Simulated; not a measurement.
## Field gradients along an isostructural series (P2_1/c)

All values are calculated (DFT, PBE, plane waves and PAW, scalar-relativistic, 420 eV cutoff), not measured. The cells come from the Materials Project (computed, not necessarily observed phases), with the atoms as given. Forces reach 0.3 eV/Å in them. Spin–orbit coupling is left out. All compounds take space group P2_1/c with the same Wyckoff sites and nearly the same cell shape, and differ in the element M (Si, Ge, Sn). Sites are named by their Wyckoff letter. V_zz in 10²¹ V/m².

Task: Rank the compounds by |V_zz| at M on e, smallest first.
A. SiBr4 (MP; edges in Å 10.406, 6.823, 10.575; β = 102.9°; 4 Br at 2.20 Å)
B. SnBr4 (MP; edges in Å 10.591, 7.134, 10.722; β = 102.4°; 4 Br at 2.46 Å)
C. GeBr4 (MP; edges in Å 10.426, 6.884, 10.626; β = 102.8°; 4 Br at 2.28 Å)

Result: A (0.035), C (0.15), B (0.38).

Cost: 3 timed runs behind this (inputs of 20 atoms) needed 84 to 98 s of wall time each, on one thread of Arm Neoverse V2 or Intel Xeon Platinum 8488C (Sapphire Rapids). The hosts were shared, so the times are rough. The program was a development build.
